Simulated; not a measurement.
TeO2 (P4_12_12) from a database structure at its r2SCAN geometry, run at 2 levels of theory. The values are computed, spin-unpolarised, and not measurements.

The r2SCAN input:
```yaml
crystal:
  lattice:
    - [4.8444966244, 0.0, 0.0]
    - [0.0, 4.8444966244, 0.0]
    - [0.0, 0.0, 7.7039278671]
  atoms:
    - { symbol: Te, position: [0.970087396, 0.970087396, 0.5] }
    - { symbol: Te, position: [0.529912604, 0.470087396, 0.75] }
    - { symbol: Te, position: [0.470087396, 0.529912604, 0.25] }
    - { symbol: Te, position: [0.029912604, 0.029912604, 0.0] }
    - { symbol: O, position: [0.7380756255, 0.8610874457, 0.3160000327] }
    - { symbol: O, position: [0.2619243745, 0.1389125543, 0.8160000327] }
    - { symbol: O, position: [0.8610874457, 0.7380756255, 0.6839999673] }
    - { symbol: O, position: [0.3610874457, 0.7619243745, 0.0660000327] }
    - { symbol: O, position: [0.1389125543, 0.2619243745, 0.1839999673] }
    - { symbol: O, position: [0.2380756255, 0.6389125543, 0.4339999673] }
    - { symbol: O, position: [0.7619243745, 0.3610874457, 0.9339999673] }
    - { symbol: O, position: [0.6389125543, 0.2380756255, 0.5660000327] }
kpoints:
  mp_grid: { grid: [6, 6, 4] }
  band_path:
    path:
      - [0.0, 0.0, 0.0]
      - [0.0, 0.5, 0.0]
      - [0.5, 0.5, 0.0]
      - [0.0, 0.0, 0.5]
      - [0.0, 0.5, 0.5]
      - [0.5, 0.5, 0.5]
      - [0.0, 0.348958, 0.0]
      - [0.25, 0.25, 0.0]
    npoints: 1
hamiltonian:
  xc: r2scan
scf:
  occupations: { method: fixed }
  n_extra_bands: 7
output:
  forces: true
  stress: true
  eigenvalues: true
  write_density: true
  write_potential: true
  elf: true
  volumetric_format: npy
```

Main results, then, where recorded, the levels near the gap in eV from the Fermi energy (columns number the bands from 0), one row a point of the path (Γ, X, M, Z, R, A, Γ–X (0.70), M–Γ (0.50)):
```
Crystal: 12 atoms, lattice volume = 180.805 Å³
Symmetry: 8 space group operations
Space group: P41212 (ITA 92)
```
```
Basis set: ecut = 500 eV, 4605 PW (Γ)
k-points: 30 of 144 (time reversal used)
SCF converged after 8 iterations
Free energy (F): -32519.833862 eV
Fermi energy:    7.448190 eV
--- Forces (eV/Å), atoms counted from 1 ---
  atom   1  Te      0.00225      0.00225      0.00000
  atom   2  Te    -0.00225      0.00225      0.00000
  atom   3  Te      0.00225    -0.00225      0.00000
  atom   4  Te    -0.00225    -0.00225      0.00000
  atom   5  O     -0.00196      0.00059    -0.00277
  atom   6  O       0.00196    -0.00059    -0.00277
  atom   7  O       0.00059    -0.00196      0.00277
  atom   8  O       0.00059      0.00196    -0.00277
  atom   9  O     -0.00059      0.00196      0.00277
  atom  10  O     -0.00196    -0.00059      0.00277
  atom  11  O       0.00196      0.00059      0.00277
  atom  12  O     -0.00059    -0.00196    -0.00277
--- Stress (GPa, compression-positive) ---
        0.018206       0.000000       0.000000
        0.000000       0.018206       0.000000
        0.000000       0.000000       0.022166
  P = ⅓ Tr σ = 0.0195 GPa (0.195 kbar)
```
```tsv
band_51	band_52	band_53	band_54	band_55	band_56	band_57	band_58
-1.408	-0.991	-0.991	-0.902	-0.238	3.644	4.820	4.912
-1.370	-0.866	-0.866	-0.141	-0.141	3.824	3.824	4.883
-1.533	-1.145	-1.145	-0.398	-0.398	4.032	4.032	4.973
-1.076	-0.810	-0.810	-0.419	-0.419	4.333	4.333	5.101
-1.223	-0.621	-0.621	-0.425	-0.425	4.191	4.191	4.196
-1.469	-0.769	-0.769	-0.769	-0.769	4.564	4.564	4.564
-1.203	-1.127	-0.738	-0.477	0.000	3.693	4.079	4.631
-1.326	-1.165	-0.592	-0.364	-0.074	3.431	4.592	4.630
```

The r2SCAN gap is indirect, 3.43 eV (Γ–X (0.70 of the way from Γ) to M–Γ (0.50 of the way from M)), below the direct gap of 3.50 eV at M–Γ (0.50 of the way from M).

HSE06. Against the first input these blocks differ (the band path and keys that only write files left aside):
```yaml
kpoints:
  mp_grid: { grid: [4, 4, 2] }
hamiltonian:
  xc: hse06
```

```
Basis set: ecut = 420 eV, 3533 PW (Γ)
k-points: 12 of 32
Exchange kernel: α = 0.2500, screened, ω = 0.2079 Å⁻¹, Wigner–Seitz truncation, v(0) = 1040.0753 eV·Å³, q-mesh 4×4×2
hybrid outer 1: dexx = +5.980e-2 eV, tail = 3.92e-4 eV
hybrid outer 2: dexx = +7.053e-6 eV, tail = 8.01e-8 eV, Δε = 1.97e-3 eV, ΔF = 1.53e-2 eV/Å
hybrid outer 3: dexx = +2.846e-9 eV, tail = 1.76e-9 eV, Δε = 4.16e-5 eV, ΔF = 7.58e-5 eV/Å
hybrid SCF converged: 3 outer / 15 inner (+2 warm-up)
Free energy (F): -32465.886468 eV
Fermi energy:    6.920356 eV
--- Forces (eV/Å), atoms counted from 1 ---
  atom   1  Te    -0.32993    -0.32993      0.00000
  atom   2  Te      0.32993    -0.32993      0.00000
  atom   3  Te    -0.32993      0.32993      0.00000
  atom   4  Te      0.32993      0.32993      0.00000
  atom   5  O       0.12146    -0.05619      0.17559
  atom   6  O     -0.12146      0.05619      0.17559
  atom   7  O     -0.05619      0.12146    -0.17559
  atom   8  O     -0.05619    -0.12146      0.17559
  atom   9  O       0.05619    -0.12146    -0.17559
  atom  10  O       0.12146      0.05619    -0.17559
  atom  11  O     -0.12146    -0.05619    -0.17559
  atom  12  O       0.05619      0.12146      0.17559
--- Stress (GPa, compression-positive) ---
       -1.269485       0.000000       0.000000
        0.000000      -1.269485       0.000000
        0.000000       0.000000      -2.041707
  P = ⅓ Tr σ = -1.5269 GPa (-15.269 kbar)
```
```tsv
band_51	band_52	band_53	band_54	band_55	band_56	band_57	band_58
-1.678	-1.184	-1.120	-1.120	-0.176	4.430	5.652	5.730
-1.612	-1.020	-1.020	-0.154	-0.154	4.591	4.591	5.721
-1.832	-1.343	-1.343	-0.382	-0.382	4.803	4.803	5.812
-1.358	-0.981	-0.981	-0.442	-0.442	5.132	5.132	5.966
-1.481	-0.754	-0.754	-0.415	-0.415	4.979	4.979	4.987
-1.756	-0.835	-0.835	-0.835	-0.835	5.384	5.384	5.384
-1.465	-1.366	-0.867	-0.530	0.023	4.456	4.862	5.448
-1.617	-1.453	-0.720	-0.433	-0.040	4.183	5.414	5.461
```

The HSE06 gap is indirect, 4.16 eV (Γ–X (0.70 of the way from Γ) to M–Γ (0.50 of the way from M)), below the direct gap of 4.22 eV at M–Γ (0.50 of the way from M). The mean pressure at these positions is -1.5 GPa, compression counted positive. (The program warns that its thresholds are loose for a hybrid's stress.)

The hybrids run on coarser meshes, which limits their stresses and small splittings of levels.

Totals of different functionals can't be compared.

No spin-orbit coupling is included; it can move band edges with weight on the heavy atoms by tenths of an eV.

Time and hardware: 5 timed runs behind this (inputs of 12 atoms) took 5.5 to 51 s of wall time each (median 10 s), on one NVIDIA H100 GPU, with 2 threads of AMD EPYC 7R13 (Zen 3). Among them: r2SCAN single point, 5.5 s; r2SCAN relaxation, 10 s; HSE06 single point, 51 s. This isn't a like-for-like benchmark. The hosts were shared with other jobs. The program was a development build.
